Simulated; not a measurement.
Crystal: Si.

```
Si
1.0
     3.83132    0.00000    0.00000
    -1.91566    3.31802    0.00000
     0.00000    0.00000    6.33262
Si
4
Direct
  0.66667 0.33333 0.93699
  0.33333 0.66667 0.43699
  0.66667 0.33333 0.56301
  0.33333 0.66667 0.06301
```

This isn't the form of Si at room conditions, which is diamond.

Base run:

| Item | Value |
| --- | --- |
| Program | unnamed code |
| Functional | LDA |
| Potentials or basis | all-electron LAPW, scalar-relativistic |
| Cutoff | 197 eV |
| Density cutoff | 789 eV |
| Basis error allowed | 0.002 eV/atom |
| k mesh | 8 × 8 × 4 |
| Occupations | fermi-dirac, width 0.05 eV |
| Spin | no spin polarisation |

Its results: band gap on the k mesh 0.32 eV, indirect (least direct gap 0.92 eV); pressure -2.1 GPa; largest force 0.015 eV/Å.

**Question.** The run is repeated on the same cell with these changes: functional from LDA to r2SCAN. What comes out?

**Answer.** Band gap on the k mesh 0.60 eV, indirect (least direct gap 1.36 eV); pressure 0.2 GPa; largest force 0.004 eV/Å.

r2SCAN gives the wider gap, since meta-GGAs in the generalised Kohn-Sham scheme recover part of the derivative discontinuity.

Not every run made on this cell is shown here.

Wall time of the runs with 4 atoms in the input: LDA band structure, 11 s; r2SCAN band structure, 13 s. They ran on 2 threads of AMD EPYC 7R43 (Zen 3). The times give a sense of scale, and aren't a controlled comparison. The hosts were shared, and the program was a development build.
